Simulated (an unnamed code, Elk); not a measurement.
Do Elk and the unnamed code agree on LaS (Fm-3m)?

```yaml
crystal:
  lattice:
    - [0.00000, 2.92700, 2.92700]
    - [2.92700, 0.00000, 2.92700]
    - [2.92700, 2.92700, 0.00000]
  atoms:
    - { symbol: La, position: [0.00000, 0.00000, 0.00000] }
    - { symbol: S, position: [0.50000, 0.50000, 0.50000] }
```

Cell and positions are as listed in the database, not relaxed. Both programs use LDA, scalar-relativistic bands, a 8×8×8 mesh for the density and a 16×16×16 mesh for the levels. Elk 11.2.3 with local patches: APW+lo, RKmax 7.5, extra and conduction local orbitals on the fine mesh. The unnamed code: LAPW with a basis error target of 1 meV/atom.

How do the interband spectra along x compare, as means of ε₂ over windows of 3 eV (independent particles; Gaussian lines of σ = 0.15 eV in the unnamed code, Lorentzian lines of half width 0.14 eV in Elk)?

| window (eV) | Elk | unnamed code | unnamed code/Elk |
| --- | --- | --- | --- |
| 3 to 6 | 4.95 | 5.08 | 1.03 |
| 6 to 9 | 6.28 | 6.51 | 1.04 |
| 9 to 12 | 1.58 | 1.45 | 0.92 |
| 12 to 15 | 1.33 | 1.32 | 0.99 |
| 15 to 18 | 1.21 | 1.20 | 1.00 |
| 18 to 21 | 1.87 | 1.94 | 1.03 |
| 21 to 24 | 0.90 | 0.88 | 0.98 |
| 24 to 27 | 0.34 | 0.34 | 0.98 |

Lorentzian tails move some weight between windows, most of all next to a gap or a strong peak.

And the Drude plasma energy along x?

Elk's sum at the mesh points (smearing 0.14 eV) gives 5.46 eV, the unnamed code's at the mesh points (smearing 0.027 eV) 5.00 eV, and a sum over the unnamed code's slopes with each state quadratic over its cell 5.76 eV. Sums at mesh points hang on mesh and smearing, so their spread is mostly sampling and not basis.

Caveats: these sums move with the mesh, by several per cent and more for small sheets.

Wall-clock times with 2 atoms in the input: LDA band structure in the unnamed code, 1.9 min on one thread of Intel Xeon Platinum 8488C (Sapphire Rapids). Each time covers all that its run computed. The hosts were shared with other jobs. The unnamed code was a development build.
